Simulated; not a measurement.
Crystal: TaSe2.

```
Ta Se
1.0
     3.43000    0.00000    0.00000
    -1.71500    2.97047    0.00000
     0.00000    0.00000   12.71000
Ta Se
2 4
Direct
  0.00000 0.00000 0.75000
  0.00000 0.00000 0.25000
  0.66667 0.33333 0.88200
  0.33333 0.66667 0.38200
  0.66667 0.33333 0.61800
  0.33333 0.66667 0.11800
```

```yaml
Program: an electronic-structure code
Task: relaxation of cell and atoms
Functional: BLYP
Dispersion: D3(BJ)
Potentials_or_basis: built-in PAW
Cutoff: "420 eV (not typed: the program's choice for these potentials)"
k_mesh: 7 × 7 × 2
Occupations: fermi-dirac, width 0.05 eV
Spin: no spin polarisation
```

At the start: volume 21.58 Å³/atom.

Where does the relaxation end?

It ends after 7 steps and the volume is 20.77 Å³/atom (-3.8 %); space group P6_3/mmc (No. 194, to 0.05 Å).

Step by step:
```tsv
step	energy change (eV)	largest force (eV/Å)	volume (Å³)
1	0.0000	0.3352	129.50
2	-0.0474	0.5310	124.06
3	-0.0745	0.0378	126.66
4	-0.0817	0.0449	125.27
5	-0.0827	0.0012	124.49
6	-0.0827	0.0002	124.59
7	-0.0820	0.0004	124.59
```

Final structure:
```yaml
crystal:
  lattice:
    - [3.44989, 0.00000, 0.00000]
    - [-1.72494, 2.98769, 0.00000]
    - [0.00000, 0.00000, 12.08769]
  atoms:
    - { symbol: Ta, position: [0.00000, 0.00000, 0.75000] }
    - { symbol: Ta, position: [0.00000, 0.00000, 0.25000] }
    - { symbol: Se, position: [0.66667, 0.33333, 0.88860] }
    - { symbol: Se, position: [0.33333, 0.66667, 0.38860] }
    - { symbol: Se, position: [0.66667, 0.33333, 0.61140] }
    - { symbol: Se, position: [0.33333, 0.66667, 0.11140] }
```

Caveat: the plane-wave basis is chosen anew once the cell has moved, so the energies of steps on either side of that aren't comparable; the PAW data sets come from PBE, with cores solved anew for the run's functional, which leaves a small shift of forces and pressure.

The BLYP+D3(BJ) cell relaxation behind this (6 atoms in its input) took 25 s of wall time on 2 threads of Arm Neoverse V1, with a peak memory of 0.46 GiB. The command was `dft run input.yaml --threads 2 --pin off --max-ram 5632MiB --backend cpu --events-out ev --progress --plain --runs-dir out`. The host was shared, and the program was a development build.
